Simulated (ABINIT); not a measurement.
# SiO2 (P6_222) in ABINIT: settings compared

Aim: see how the results for SiO2 move with the level of theory and the settings. Levels: PBEsol, r2SCAN. Tasks: band structure.

All numbers are computed with ABINIT 10.8.3 (patched build); they aren't measurements. Logs are shortened: lines on timing, memory, paths and dates and some standing lists are left out, and cuts for length are marked. The log counts tension as positive stress, the text compression.

## Step 1: The crystal as given

The structure is hexagonal, space group P6_222 (No. 180). The conventional cell has a = 5.061 Å, b = 5.061 Å, c = 5.541 Å, α = 90.00°, β = 90.00°, γ = 120.00°. Around Si (site symmetry 222) lie 4 O at 1.61 Å. O (site symmetry 2) has 2 Si at 1.61 Å as nearest neighbours.

The cell comes from a database or a generator and needn't be the stable form of this composition.

## Step 2: Band structure, PBEsol

Contents of run.abi:

```
# Datasets: ground state, then fixed potential
ndtset 2

# Pseudopotentials
pp_dirpath "./"
pseudos "Si.GGA_PBE-JTH.xml, O.GGA_PBE-JTH.xml"

# Structure
acell 3*1.0 Angstrom
rprim
     5.0610887587     0.0000000000     0.0000000000
    -2.5305443793     4.3830314358     0.0000000000
     0.0000000000     0.0000000000     5.5405014100
ntypat 2
znucl 14 8
natom 9
typat 1 1 1 2 2 2 2 2 2
xred
     0.5000000000     0.0000000000     0.0000000000
     0.5000000000     0.5000000000     0.3333333333
     0.0000000000     0.5000000000     0.6666666667
     0.4172565700     0.2086282850     0.1666666667
     0.7913717150     0.2086282850     0.8333333333
     0.2086282850     0.4172565700     0.5000000000
     0.5827434300     0.7913717150     0.1666666667
     0.2086282850     0.7913717150     0.8333333333
     0.7913717150     0.5827434300     0.5000000000

# Plane-wave basis
ecut 23.0
pawecutdg 45.0
pawxcdev 0
pawovlp 30

# Exchange and correlation
ixc -116133

# Bands and occupations
occopt 3
tsmear 0.00183747

# SCF cycle
nstep 100

# Output
iomode 3
prtwf 0
prteig 0
prtebands 0
enunit 1
prtden1 1

# Dataset 1
kptopt1 1
ngkpt1 6 6 5
nshiftk1 1
shiftk1 0.0 0.0 0.0
nband1 30
tolvrs1 1.0e-9

# Dataset 2: bands along G-M-K-G-A-L-H-A
iscf2 -2
getden2 1
nband2 36
nbdbuf2 4
tolwfr2 1.0e-11
kptopt2 -7
ndivsm2 6
prteig2 1
prtvol2 -3
kptbounds2
     0.0000000000     0.0000000000     0.0000000000
     0.5000000000     0.0000000000     0.0000000000
     0.3333333333     0.3333333333     0.0000000000
     0.0000000000     0.0000000000     0.0000000000
     0.0000000000     0.0000000000     0.5000000000
     0.5000000000     0.0000000000     0.5000000000
     0.3333333333     0.3333333333     0.5000000000
     0.0000000000     0.0000000000     0.5000000000
```

Potentials or basis: JTH PAW PBE v2.0.

Run with:

```console
abinit run.abi > log 2>&1
```

run.abo:

```text
.Version 10.8.3 of ABINIT
 DATASET    1 : space group P6_2 2 2 (#180); Bravais hP (primitive hexag.)
================================================================================
 Values of the parameters that define the memory need for DATASET  1.
     intxc =       0    ionmov =       0      iscf =      17    lmnmax =       8
     lnmax =       4     mgfft =      48  mpssoang =       2    mqgrid =    3162
     natom =       9  nloc_mem =       2    nspden =       1   nspinor =       1
    nsppol =       1      nsym =      12    n1xccc =       1    ntypat =       2
    occopt =       3   xclevel =       2
       mpw =        4388          nfft =       97200          nkpt =          21
 PAW method is used; the additional fine FFT grid is defined by:
   mgfftf=        64    nfftf =    230400
================================================================================
================================================================================

 DATASET    2 : space group P6_2 2 2 (#180); Bravais hP (primitive hexag.)
================================================================================
 Values of the parameters that define the memory need for DATASET  2.
     intxc =       0    ionmov =       0      iscf =      -2    lmnmax =       8
     lnmax =       4     mgfft =      48  mpssoang =       2    mqgrid =    3162
     natom =       9  nloc_mem =       2    nspden =       1   nspinor =       1
    nsppol =       1      nsym =      12    n1xccc =       1    ntypat =       2
    occopt =       3   xclevel =       2
       mpw =        4415          nfft =       97200          nkpt =          65
 PAW method is used; the additional fine FFT grid is defined by:
   mgfftf=        64    nfftf =    230400
================================================================================
================================================================================

--------------------------------------------------------------------------------
------------- Echo of variables that govern the present computation ------------
--------------------------------------------------------------------------------
 -outvars: echo values of preprocessed input variables --------
            acell      1.8897261259E+00  1.8897261259E+00  1.8897261259E+00 Bohr
              amu      2.80855000E+01  1.59994000E+01
             ecut      2.30000000E+01 Hartree
           enunit           1
           getden1          0
           getden2          1
             iscf1         17
             iscf2         -2
              ixc     -116133
           jdtset        1    2
           kptopt1          1
           kptopt2         -7
         kptrlatt        6    0    0      0    6    0      0    0    5
          kptrlen1     5.23501513E+01
          kptrlen2     3.00000000E+01
            natom           9
            nband1         30
            nband2         36
           nbdbuf1          0
           nbdbuf2          4
           ndtset           2
           ndivsm1          0
           ndivsm2          6
            ngfft          45      45      48
          ngfftdg          60      60      64
             nkpt1         21
             nkpt2         65
            nstep         100
             nsym          12
           ntypat           2
           occopt           3
        pawecutdg      4.50000000E+01 Hartree
          pawovlp      3.0000000000E+01
         pawxcdev           0
        prtebands           0
           prteig1          0
           prteig2          1
           prtvol1          0
           prtvol2         -3
            prtwf           0
            rprim      5.0610887587E+00  0.0000000000E+00  0.0000000000E+00
                      -2.5305443793E+00  4.3830314358E+00  0.0000000000E+00
                       0.0000000000E+00  0.0000000000E+00  5.5405014100E+00
           shiftk1     0.00000000E+00  0.00000000E+00  0.00000000E+00
           shiftk2     5.00000000E-01  5.00000000E-01  5.00000000E-01
          spgroup         180
           tolvrs1     1.00000000E-09
[... 1129 lines left out ...]
- [  4.1726E-01,   2.0863E-01,   1.6667E-01,  O]
- [  7.9137E-01,   2.0863E-01,   8.3333E-01,  O]
- [  2.0863E-01,   4.1726E-01,   5.0000E-01,  O]
- [  5.8274E-01,   7.9137E-01,   1.6667E-01,  O]
- [  2.0863E-01,   7.9137E-01,   8.3333E-01,  O]
- [  7.9137E-01,   5.8274E-01,   5.0000E-01,  O]
cartesian_forces: null
force_length_stats: {min: null, max: null, mean: null, }
...

 Integrated electronic density in atomic spheres:
 ------------------------------------------------
 Atom  Sphere_radius  Integrated_density
    1        1.90945          2.02118571
    2        1.90945          2.00681521
    3        1.90945          2.00681521
    4        1.41465          4.72541094
    5        1.41465          4.72541094
    6        1.41465          4.72980428
    7        1.41465          4.72541094
    8        1.41465          4.72541094
    9        1.41465          4.72980428

================================================================================

 ----iterations are completed or convergence reached----

 Mean square residual over all n,k,spin=   68.320E-13; max=  99.942E-13
 reduced coordinates (array xred) for    9 atoms
       0.500000000000     -0.000000000000      0.000000000000
       0.500000000000      0.500000000000      0.333333333333
       0.000000000000      0.500000000000      0.666666666667
       0.417256570000      0.208628285000      0.166666666667
       0.791371715000      0.208628285000      0.833333333333
       0.208628285000      0.417256570000      0.500000000000
       0.582743430000      0.791371715000      0.166666666667
       0.208628285000      0.791371715000      0.833333333333
       0.791371715000      0.582743430000      0.500000000000

 cartesian coordinates (angstrom) at end:
    1      2.53054437935000    -0.00000000000000     0.00000000000000
    2      1.26527218970000     2.19151571790000     1.84683380333333
    3     -1.26527218965000     2.19151571790000     3.69366760666667
    4      1.58382940195097     0.91442433155204     0.92341690166667
    5      3.47725935676989     0.91442433155204     4.61708450833333
    6      0.00000000002086     1.82884866310408     2.77025070500000
    7      0.94671497744903     3.46860710424796     0.92341690166667
    8     -0.94671497736989     3.46860710424796     4.61708450833333
    9      2.53054437937914     2.55418277269592     2.77025070500000
 length scales=  1.889726125908  1.889726125908  1.889726125908 bohr
              =  1.000000000000  1.000000000000  1.000000000000 angstroms
 Eigenvalues (   eV  ) for nkpt=  65  k points:
 kpt#   1, nband= 36, wtk=  1.00000, kpt=  0.0000  0.0000  0.0000 (reduced coord)
 -18.97819  -17.49596  -17.49593  -16.88607  -16.83243  -16.83241   -8.20350   -8.20349
  -5.34981   -5.08022   -4.98542   -4.98541   -2.49361   -2.48294   -2.48291   -2.18197
  -1.32259   -1.31537   -1.31536   -0.58226   -0.58225   -0.05965   -0.05964    0.21585
   6.02265    9.29142    9.29144    9.51441    9.51443   10.38909   11.43060   12.53341
  13.43585   13.43587   13.90498   13.90500
 kpt#   2, nband= 36, wtk=  1.00000, kpt=  0.0500  0.0000  0.0000 (reduced coord)
 -18.97131  -17.50563  -17.49537  -16.88586  -16.83354  -16.83310   -8.20745   -8.18519
  -5.34779   -5.10234   -4.99760   -4.95331   -2.51169   -2.49046   -2.47636   -2.14751
  -1.33946   -1.32909   -1.31534   -0.59644   -0.59062   -0.04996   -0.04273    0.19905
   6.05943    9.27776    9.29225    9.52682    9.54538   10.41854   11.38843   12.47889
  13.43635   13.48718   13.90613   13.91872
 kpt#   3, nband= 36, wtk=  1.00000, kpt=  0.1000  0.0000  0.0000 (reduced coord)
 -18.95083  -17.53439  -17.49369  -16.88523  -16.83670  -16.83510   -8.21888   -8.13130
  -5.34270   -5.13726   -5.03363   -4.88873   -2.57170   -2.48238   -2.45672   -2.07079
  -1.40854   -1.34661   -1.31717   -0.63219   -0.61156   -0.02523   -0.00339    0.15408
   6.16731    9.24423    9.30541    9.56148    9.62590   10.50002   11.27319   12.35564
[... 359 lines left out ...]
   7.92944    7.94313    8.88484   10.05078   10.05990   10.80965   11.59507   11.87560
  12.12974   12.47626   12.59401   13.56282
 kpt#  64, nband= 36, wtk=  1.00000, kpt=  0.0278  0.0278  0.5000 (reduced coord)
 -18.53789  -18.53230  -16.87113  -16.85993  -16.83088  -16.82985   -9.38033   -6.05968
  -6.04700   -5.46211   -5.45989   -4.28866   -2.36289   -2.35851   -2.13449   -1.78709
  -1.78184   -1.62538   -1.62112   -1.43489   -0.73992    0.10835    0.39267    0.39622
   7.87659    7.87991    8.81269   10.08995   10.09319   10.82003   11.70939   11.80222
  12.36347   12.43377   12.52735   13.19851
 kpt#  65, nband= 36, wtk=  1.00000, kpt=  0.0000  0.0000  0.5000 (reduced coord)
 -18.53907  -18.53906  -16.85940  -16.85938  -16.83002  -16.82953   -9.39987   -6.03436
  -6.03435   -5.47886   -5.47885   -4.28070   -2.34587   -2.34587   -2.13799   -1.73692
  -1.73691   -1.68036   -1.68036   -1.44970   -0.74551    0.11750    0.40348    0.40350
   7.85867    7.85871    8.78841   10.10472   10.10474   10.82588   11.76276   11.76277
  12.36974   12.53789   12.53790   12.99020

== END DATASET(S) ==============================================================
================================================================================

 -outvars: echo values of variables after computation  --------
            acell      1.8897261259E+00  1.8897261259E+00  1.8897261259E+00 Bohr
           etotal1    -1.0899801527E+02
            fcart1    -7.0384385461E-30 -1.2190933168E-29  3.2264603131E-23
                      -2.1115315638E-29 -2.0318221946E-29  3.4747075975E-23
                      -1.7596096365E-29 -1.8286399752E-29  3.2264603131E-23
                      -1.0188710690E-03 -5.8824548596E-04  3.2264603131E-23
                       1.0188710690E-03 -5.8824548598E-04 -1.7477149236E-22
                      -0.0000000000E+00 -1.1764909719E-03  3.2264603131E-23
                       1.0188710690E-03  5.8824548596E-04  3.2264603131E-23
                      -1.0188710690E-03  5.8824548598E-04 -5.3563202400E-23
                      -0.0000000000E+00  1.1764909719E-03  3.2264603131E-23
            rprim      5.0610887587E+00  0.0000000000E+00  0.0000000000E+00
                      -2.5305443793E+00  4.3830314358E+00  0.0000000000E+00
                       0.0000000000E+00  0.0000000000E+00  5.5405014100E+00
           strten1    -2.7417285466E-05 -2.7417285410E-05 -2.5571438301E-05
                       0.0000000000E+00  0.0000000000E+00 -3.2917980780E-14
           xangst      2.5305443793E+00 -8.1102373628E-17  1.0251987056E-16
                       1.2652721897E+00  2.1915157179E+00  1.8468338033E+00
                      -1.2652721897E+00  2.1915157179E+00  3.6936676067E+00
                       1.5838294020E+00  9.1442433155E-01  9.2341690167E-01
                       3.4772593568E+00  9.1442433155E-01  4.6170845083E+00
                       2.0862843200E-11  1.8288486631E+00  2.7702507050E+00
                       9.4671497745E-01  3.4686071042E+00  9.2341690167E-01
                      -9.4671497737E-01  3.4686071042E+00  4.6170845083E+00
                       2.5305443794E+00  2.5541827727E+00  2.7702507050E+00
             xred      5.0000000000E-01 -1.8503717077E-17  1.8503717077E-17
                       5.0000000000E-01  5.0000000000E-01  3.3333333333E-01
                       4.9587976829E-18  5.0000000000E-01  6.6666666667E-01
                       4.1725657000E-01  2.0862828500E-01  1.6666666667E-01
                       7.9137171500E-01  2.0862828500E-01  8.3333333333E-01
                       2.0862828500E-01  4.1725657000E-01  5.0000000000E-01
                       5.8274343000E-01  7.9137171500E-01  1.6666666667E-01
                       2.0862828500E-01  7.9137171500E-01  8.3333333333E-01
                       7.9137171500E-01  5.8274343000E-01  5.0000000000E-01
 Calculation completed.
```

Wall time 9.9 min (1 thread of Arm Neoverse V2, shared host); peak memory 0.32 GiB.

What came out:

| Item | Value |
| --- | --- |
| Free energy | -2965.9871 eV |
| Pressure | 0.8 GPa |
| Largest force | 0.060 eV/Å |
| Band gap on the k mesh | 5.61 eV, indirect (least direct gap 5.81 eV) |
| Band gap along the path | 5.61 eV, indirect (least direct gap 5.81 eV) |

Forces in eV/Å, atoms in the order of the input:
```
Si   0.000  0.000  0.000
Si   0.000  0.000  0.000
Si   0.000  0.000  0.000
O   -0.052 -0.030  0.000
O    0.052 -0.030  0.000
O    0.000 -0.060  0.000
O    0.052  0.030  0.000
O   -0.052  0.030  0.000
O    0.000  0.060  0.000
```

Levels at the corners of the path, in eV from the valence-band top:
| point | band 22 | band 23 | band 24 | band 25 | band 26 | band 27 |
| --- | --- | --- | --- | --- | --- | --- |
| Γ | -0.47 | -0.47 | -0.20 | 5.61 | 8.88 | 8.88 |
| M | -1.01 | -0.36 | -0.01 | 7.65 | 8.50 | 9.56 |
| K | -0.50 | -0.50 | -0.07 | 8.41 | 8.41 | 8.99 |
| Γ | -0.47 | -0.47 | -0.20 | 5.61 | 8.88 | 8.88 |
| A | -0.30 | -0.01 | -0.01 | 7.44 | 7.44 | 8.37 |
| L | -0.74 | -0.71 | -0.35 | 8.51 | 9.01 | 9.21 |
| H | -0.89 | -0.68 | -0.68 | 8.48 | 9.38 | 9.38 |
| A | -0.30 | -0.01 | -0.01 | 7.44 | 7.44 | 8.37 |

Caveat: the PAW data sets were made with another functional, which shifts forces and pressure a little; the atomic spheres overlap.

## Step 3: Band structure, r2SCAN

Changes to run.abi since step 2:

```diff
@@ -29,5 +29,4 @@
 # Plane-wave basis
-ecut 23.0
-pawecutdg 45.0
-pawxcdev 0
+ecut 28.0
+pawecutdg 50.0
 pawovlp 30
@@ -35,3 +34,5 @@
 # Exchange and correlation
-ixc -116133
+ixc -497498
+usekden 1
+pawxcdev 0
 
@@ -51,2 +52,3 @@
 prtden1 1
+prtkden1 1
 
@@ -54,3 +56,3 @@
 kptopt1 1
-ngkpt1 6 6 5
+ngkpt1 4 4 3
 nshiftk1 1
@@ -58,3 +60,3 @@
 nband1 30
-tolvrs1 1.0e-9
+tolvrs1 1.0e-7
 
@@ -63,2 +65,3 @@
 getden2 1
+getkden2 1
 nband2 36
```

Potentials or basis: JTH PAW PBE v2.0.

Run with:

```console
abinit run.abi > log 2>&1
```

Run time: 42 min. Hardware: 1 thread of Arm Neoverse V2, shared host; peak memory 0.45 GiB.

It converged, with:

- Free energy: -2785.5199 eV
- Pressure: -2.2 GPa
- Largest force: 0.075 eV/Å
- Band gap on the k mesh: 6.30 eV, indirect (least direct gap 6.49 eV)
- Band gap along the path: 6.30 eV, indirect (least direct gap 6.49 eV)

Forces in eV/Å, atoms in the order of the input:
```
Si   0.000  0.000  0.000
Si   0.000  0.000  0.000
Si   0.000  0.000  0.000
O    0.065  0.038  0.000
O   -0.065  0.038  0.000
O    0.000  0.075  0.000
O   -0.065 -0.038  0.000
O    0.065 -0.038  0.000
O    0.000 -0.075  0.000
```

Levels at the corners of the path, in eV from the valence-band top:
```tsv
point	band 21	band 22	band 23	band 24	band 25	band 26	band 27	band 28
Γ	-1.00	-0.46	-0.46	-0.20	6.30	9.76	9.76	10.07
M	-1.16	-1.02	-0.36	-0.01	8.42	9.27	10.41	10.56
K	-1.46	-0.50	-0.50	-0.06	9.16	9.16	9.83	10.45
Γ	-1.00	-0.46	-0.46	-0.20	6.30	9.76	9.76	10.07
A	-1.16	-0.30	-0.01	-0.01	8.17	8.17	9.28	10.76
L	-0.94	-0.73	-0.70	-0.35	9.51	9.92	9.98	10.16
H	-0.91	-0.89	-0.68	-0.68	9.61	10.09	10.09	10.32
A	-1.16	-0.30	-0.01	-0.01	8.17	8.17	9.28	10.76
```

Caveat: totals of a meta-GGA on PAW files have another zero than those of a GGA; the PAW data sets were made with another functional, which shifts forces and pressure a little; the atomic spheres overlap. r2SCAN opens gaps a little over a GGA but as a rule still falls short of measured ones.
